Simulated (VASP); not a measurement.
**LuNiC2 under changes of volume**

One of the cells (11.586 Å³/atom); the others are scaled copies at fixed shape and fractional positions:

```
Lu Ni C
1.0
     3.47054    0.00000    0.00000
     0.00000    2.24312    2.97658
     0.00000   -2.24312    2.97658
Lu Ni C
1 1 2
Cartesian
  0.0000 0.0000 5.9426
  1.7353 0.0000 2.3152
  1.7353 -0.6915 4.1609
  1.7353 0.6915 4.1609
```

The cell is a database's computed one.

| Item | Value |
| --- | --- |
| Program | VASP 6.6.1 |
| Functional | PBE |
| Potentials or basis | VASP PAW PBE potentials, release 64 (Lu, Ni, C) |
| Cutoff | 520 eV |
| k mesh | 8 × 8 × 8 |
| Occupations | fermi-dirac, width 0.05 eV |
| Spin | collinear spin, ferromagnetic start |
| Starting moments | [0.0, 1.0, 0.0, 0.0] μB |

| volume (Å³/atom) | energy over the lowest point (meV/atom) | pressure (GPa) | largest force (eV/Å) |
| --- | --- | --- | --- |
| 10.677 | 55.81 | 20.0 | 0.971 |
| 10.905 | 31.39 | 14.4 | 0.653 |
| 11.132 | ? | ? | ? |
| 11.586 | 0.00 | 0.9 | 0.196 |
| 11.813 | 1.28 | -2.7 | 0.445 |
| 12.040 | 7.48 | -6.0 | 0.680 |

Question: What does the run at 11.132 Å³/atom give?

Answer: Energy over the lowest point 14.43 meV/atom; pressure 9.5 GPa; largest force 0.354 eV/Å.

Worked out: A Birch-Murnaghan fit of order 3 (a polynomial in V^(-2/3)) to the other rows has its minimum at 11.64 Å³/atom with B0 = V·E''(V) = 193 GPa and B' = 4.1 at fixed shape and positions, which overstates the stiffness. It gives 14.47 meV/atom at 11.132 Å³/atom, against the run's 14.43, and -dE/dV = 9.5 GPa, against 9.5.

Energies are extrapolated to zero smearing.

Run times: 6 timed runs behind this (PBE equation of state; inputs of 4 atoms) took 2.4 to 2.7 min of wall time each (median 2.5 min), on one MPI rank of Intel Xeon 6975P-C (Granite Rapids). Launch command: `mpirun -np 1 vasp_std > vasp.out`. The hosts were shared with other jobs, which can slow a run.
